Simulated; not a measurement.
The system is RuN.

```
Ru N
1.0
     0.00000    2.28214    2.28214
     2.28214    0.00000    2.28214
     2.28214    2.28214    0.00000
Ru N
1 1
Direct
  0.00000 0.00000 0.00000
  0.25000 0.25000 0.25000
```

The cell comes from a database or a generator and needn't be the stable form of this composition.

* Program: an electronic-structure code
* Task: single point
* Functional: PBE
* Potentials or basis: all-electron LAPW, scalar-relativistic
* Cutoff: 409 eV (chosen from the basis error)
* Basis error allowed: 0.001 eV/atom
* k mesh: 10 × 10 × 10
* Occupations: fermi-dirac, width 0.05 eV
* Spin: no spin polarisation

On this cell: pressure -2.9 GPa; largest force zero by symmetry; band gap on the k mesh none (metal or under the smearing width).

The same run follows on a disturbed copy (atoms moved at random, drawn with an rms of 0.05 Å):

```
Ru N
1.0
     0.00000    2.28214    2.28214
     2.28214    0.00000    2.28214
     2.28214    2.28214    0.00000
Ru N
1 1
Direct
  0.98410 0.00431 0.01264
  0.24401 0.26279 0.24652
```

Problem. What does the disturbed cell give?

Solution. The energy (extrapolated to zero smearing) moves by +6.2 meV/atom; pressure -2.7 GPa; largest force 0.536 eV/Å; band gap on the k mesh none (metal or under the smearing width).

Forces in eV/Å, atoms in the order of the input:
```
Ru  -0.181 -0.138  0.485
N    0.181  0.138 -0.485
```

Stress tensor (GPa, compression positive):
```
-2.59 -3.08  0.87
-3.08 -2.57  1.15
 0.87  1.15 -2.85
```

Time and hardware: of two timed runs behind this (PBE single point; inputs of 2 atoms), the shorter needed 35 s of wall time and the longer 5.4 min, on one thread of Intel Xeon at 2.5 GHz (Skylake/Cascade Lake). Launch command: `dft run input.yaml --threads 1 --pin off --max-ram 3072MiB --backend cpu --events-out ev --progress --plain --runs-dir out`. The hosts were shared with other jobs. The program was a development build.
